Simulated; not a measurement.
## YGe: distorted cells

Theory: DFT PBE, scalar-relativistic, plane waves, PAW.

Plane waves to 420 eV, a k mesh through Γ of 10×10×10 on the computed 4-atom cell and Gaussian smearing (0.10 eV); no spin polarisation.

Reference cell:

```
CELL_PARAMETERS angstrom
2.14128 -5.36220 0.00000
2.14128 5.36220 0.00000
0.00000 0.00000 3.95460
ATOMIC_POSITIONS crystal
Y 0.13861 0.86139 0.25000
Y 0.86139 0.13861 0.75000
Ge 0.41562 0.58438 0.25000
Ge 0.58438 0.41562 0.75000
```

Each variant moves atoms of this cell by the vectors given, if any (Å), and then applies a symmetric strain (tensor components, Cartesian axes). The reference cell isn't relaxed at this level. Energies are per atom at zero smearing, counted from the lowest variant. Pressure is positive in compression.

1. strain (xx yy zz yz xz xy, %) 1.99 2.92 2.19 -2.00 -0.10 0.74; moves: Y1 (0.009, -0.008, -0.051); Y2 (-0.006, 0.001, 0.068); Ge3 (-0.026, 0.003, -0.061); Ge4 (0.023, 0.005, 0.044)
2. strain (xx yy zz yz xz xy, %) -6.21 -5.64 0.07 0.00 0.00 0.00; moves: Y1 (0.000, -0.131, 0.014); Y2 (0.000, 0.131, 0.014); Ge3 (0.000, -0.048, -0.014); Ge4 (0.000, 0.048, -0.014)
3. strain (xx yy zz yz xz xy, %) 5.71 2.43 2.99 0.00 0.00 0.00; moves: Y1 (0.000, 0.018, 0.000); Y2 (0.000, -0.018, 0.000); Ge3 (0.000, 0.140, 0.000); Ge4 (0.000, -0.140, 0.000)
4. strain (xx yy zz yz xz xy, %) -1.24 0.26 -1.25 0.00 0.00 0.00; moves: Y1 (0.000, 0.022, 0.000); Y2 (0.000, -0.022, 0.000); Ge3 (0.000, -0.140, 0.000); Ge4 (0.000, 0.140, 0.000)
5. strain (xx yy zz yz xz xy, %) 3.63 5.49 4.34 0.00 0.00 0.00; moves: Y1 (0.000, -0.019, 0.000); Y2 (0.000, 0.019, 0.000); Ge3 (0.000, -0.038, 0.000); Ge4 (0.000, 0.038, 0.000)
6. strain (xx yy zz yz xz xy, %) -1.91 -4.38 -5.43 0.00 0.00 0.00; moves: Y1 (0.000, -0.022, 0.000); Y2 (0.000, 0.022, 0.000); Ge3 (0.000, -0.036, 0.000); Ge4 (0.000, 0.036, 0.000)

```csv
variant,ΔE (meV/atom),P (GPa),largest force (eV/Å),space group
1,0.0,-3.79,0.61,P1
2,137.0,14.04,1.48,Cmc2_1
3,45.9,-5.79,0.81,Cmcm
4,31.4,3.72,1.67,Cmcm
5,45.9,-7.48,0.31,Cmcm
6,72.9,13.47,0.48,Cmcm
```

Timing: 6 timed runs behind this (PBE single point; inputs of 4 atoms) took 11 to 73 s of wall time each (median 15 s), on one thread (processor not recorded). Launch command: `dft run input.yaml --threads 1 --pin off --max-ram 1331MiB --backend cpu --events-out ev --progress --plain --runs-dir out`. The program was a development build.
